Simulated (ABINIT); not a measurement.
# InAs: equation of state with LDA-PZ

The system is InAs.

```
In As
1.0
     4.31140    0.00000    0.00000
    -2.15570    3.73378    0.00000
     0.00000    0.00000    7.08879
In As
2 2
Direct
  0.33333 0.66667 0.00059
  0.66667 0.33333 0.50059
  0.33333 0.66667 0.37491
  0.66667 0.33333 0.87491
```

Measurements of this composition are mostly on another form, of space group No. 216.

```
Program             : ABINIT 10.8.3 (patched build)
Task                : equation of state
Functional          : LDA-PZ
Potentials or basis : JTH PAW LDA v2.0 sp
Cutoff              : 408 eV
k mesh              : 7 × 7 × 4
Occupations         : fermi-dirac, width 0.05 eV
Spin                : no spin polarisation
Fine-grid cutoff    : 816.342 eV
```

```yaml
Equilibrium_volume: 27.93 Å³/atom
Bulk_modulus_at_fixed_shape_and_positions: 61 GPa
Pressure_derivative_of_the_bulk_modulus: 4.8
```

Energy against volume, from the lowest point:
```tsv
volume (Å³/atom)	energy (meV/atom)
26.817	9.18
27.387	2.10
27.958	0.00
28.529	2.30
29.099	8.54
29.670	18.26
30.240	31.07
```

It took 110 s on 1 thread of Arm Neoverse V1 (shared host), peak memory 0.16 GiB.

Caveat: pressures at fixed basis lie under the slope of the energies; the cell was scaled at fixed shape and fractional positions, which overstates the stiffness of a crystal with free parameters, most of all of layers and chains; this set keeps more shells in the core, which shifts pressures and gaps; the atomic spheres overlap.
